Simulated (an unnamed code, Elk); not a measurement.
Code against code: ZnAu (Pm-3m)

```
CELL_PARAMETERS angstrom
3.14700 0.00000 0.00000
0.00000 3.14700 0.00000
0.00000 0.00000 3.14700
ATOMIC_POSITIONS crystal
Zn 0.50000 0.50000 0.50000
Au 0.00000 0.00000 0.00000
```

Cell and positions are as listed in the database, not relaxed. Both programs use PBEsol, scalar-relativistic bands, a 8×8×8 mesh for the density and a 16×16×16 mesh for the levels. Elk 11.2.3 with local patches: APW+lo, RKmax 7.5, extra and conduction local orbitals on the fine mesh. The unnamed code: LAPW with a basis error target of 1 meV/atom.

Q: How do the interband spectra along x compare, as means of ε₂ over windows of 3 eV (independent particles; Gaussian lines of σ = 0.15 eV in the unnamed code, Lorentzian lines of half width 0.11 eV in Elk)?

A: 

```tsv
window (eV)	Elk	unnamed code	unnamed code/Elk
3 to 6	4.37	4.24	0.97
6 to 9	3.95	3.99	1.01
9 to 12	2.46	2.45	1.00
12 to 15	1.82	1.81	1.00
15 to 18	1.68	1.70	1.01
```

Lorentzian tails move some weight between windows, most of all next to a gap or a strong peak.

Q: And the Drude plasma energy along x?

A: Elk's sum at the mesh points (smearing 0.11 eV) gives 9.08 eV, the unnamed code's at the mesh points (smearing 0.027 eV) 9.41 eV, and a sum over the unnamed code's slopes with each state quadratic over its cell 9.45 eV. Sums at mesh points hang on mesh and smearing, so their spread is mostly sampling and not basis.

Known limits: no spin-orbit coupling on heavy atoms; filled d bands lie too high at this level, so their transitions start too early; these sums move with the mesh, by several per cent and more for small sheets.

Wall time of the runs with 2 atoms in the input: PBEsol band structure in the unnamed code, 3.2 min on one thread of Arm Neoverse V2. The times give a sense of scale. The hosts were shared, so the times are rough. The unnamed code was a development build.
